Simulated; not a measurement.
# Structure optimisation: lanthanum, dhcp

Theory: DFT, revPBE, plane waves (420 eV) with PAW, scalar-relativistic. (PAW data from PBE, frozen cores regenerated.)

k-point mesh 10×10×3, Fermi-Dirac smearing 0.05 eV, starting moments 1.00 ×4 μB. Cell and atoms relax.

Starting structure:

```yaml
crystal:
  lattice:
    - [3.77000, 0.00000, 0.00000]
    - [-1.88500, 3.26492, 0.00000]
    - [0.00000, 0.00000, 12.15900]
  atoms:
    - { symbol: La, position: [0.00000, 0.00000, 0.00000] }
    - { symbol: La, position: [0.00000, 0.00000, 0.50000] }
    - { symbol: La, position: [0.33333, 0.66667, 0.75000] }
    - { symbol: La, position: [0.66667, 0.33333, 0.25000] }
```

Q: What cell does the relaxation end in?

A: P6_3/mmc with a = 3.820 Å, c = 12.241 Å (c/a = 3.205); 38.66 Å³ per atom against 37.42 at the start (3.3 %).

Q: How much energy does the relaxation gain?

A: 3.4 meV per atom.

Q: Which magnetic state does it end in?

A: non-magnetic.

Time and hardware: the revPBE relaxation behind this (4 atoms in its input) took 31 s (wall time) on 4 threads (processor not recorded). The program was a development build.
